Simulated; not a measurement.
## TaRu: equation of state with PBEsol

Crystal: TaRu.

```xyz
2
Lattice="3.0530 0.0000 0.0000 0.0000 3.0530 0.0000 0.0000 0.0000 3.3890" Properties=species:S:1:pos:R:3 pbc="T T T"
Ta    1.5265    1.5265    1.6945
Ru    0.0000    0.0000    0.0000
```

```yaml
Program: an electronic-structure code
Task: equation of state
Functional: PBEsol
Potentials_or_basis: all-electron LAPW, scalar-relativistic
Basis_error_allowed: 0.001 eV/atom
k_mesh: 9 × 9 × 8
Occupations: fermi-dirac, width 0.05 eV
Spin: no spin polarisation
```

* Equilibrium volume: 15.50 Å³/atom
* Bulk modulus at fixed shape and positions: 272 GPa
* Pressure derivative of the bulk modulus: 4.3

Energy against volume, from the lowest point:
```tsv
volume (Å³/atom)	energy (meV/atom)
14.846	25.00
15.162	6.36
15.478	0.00
15.794	4.66
16.110	19.23
16.426	42.70
16.742	74.15
```

All runs of the series together: 4.3 min on 1 thread of AMD EPYC 7R43 64-Core Processor (Zen 3), with other jobs on the host.

Caveat: the cell was scaled at fixed shape and fractional positions, which overstates the stiffness of a crystal with free parameters, most of all of layers and chains. Spin-orbit coupling is left out, which matters for the levels of Ta.
